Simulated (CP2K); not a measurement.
CoO:

```
Co O
1.0
     3.01440    0.00000    0.00000
     1.50720    2.61054    0.00000
     1.50720    0.87018    2.46124
Co O
1 1
Direct
  0.00000 0.00000 0.00000
  0.50000 0.50000 0.50000
```

Program: CP2K 2026.2. Alike in all runs: task band structure; spin collinear, ferromagnetic start; cell as given; k mesh 11 × 11 × 11.

Order these runs on this cell by their pressure, lowest first.
A. level LDA; potentials or basis GTH_POTENTIALS Co GTH-PADE-q17, O GTH-PADE-q6; DZVP-MOLOPT-PBE-GTH basis; smearing fermi-dirac 0.05 eV; EPS_DEFAULT 1.0E-10; NGRIDS 5; points a segment of the path (NPOINTS) 6; bands added on the path 4; CUTOFF of the grids 850 Ry
B. level PBEsol; potentials or basis POTENTIAL_UZH Co GTH-PBE-q17, O GTH-PBE-q6; DZVP-MOLOPT-PBE-GTH basis; smearing fermi-dirac 0.1 eV; EPS_DEFAULT 1.0E-9; NGRIDS 4; points a segment of the path (NPOINTS) 8; bands added on the path 2; CUTOFF of the grids 850 Ry
C. level r2SCAN; potentials or basis POTENTIAL_UZH Co GTH-SCAN-q17, O GTH-SCAN-q6; DZVP-MOLOPT-SCAN-GTH basis; smearing fermi-dirac 0.05 eV; EPS_DEFAULT 1.0E-9; NGRIDS 4; points a segment of the path (NPOINTS) 10; bands added on the path 2; CUTOFF of the grids 1250 Ry

A (-17.9 GPa), B (-8.9 GPa), C (-6.9 GPa).

Caveats: the basis of atomic orbitals isn't converged, which shifts pressures, moduli and gaps; a cell with one magnetic atom can't hold antiferromagnetic order, which such compounds often take; the potentials were made for another functional, which shifts forces and pressure (some runs).

Runs at the PBE level aren't shown here.

Wall time of the runs with 2 atoms in the input: PBEsol band structure, 84 s; LDA band structure, 1.7 min; r2SCAN band structure, 2.9 min. They ran on 2 threads of Arm Neoverse V1. Launch command: `OMP_NUM_THREADS=2 cp2k.psmp -i coo_bands.inp -o coo_bands.out`. This isn't a like-for-like benchmark. The hosts were shared with other jobs, which can slow a run.
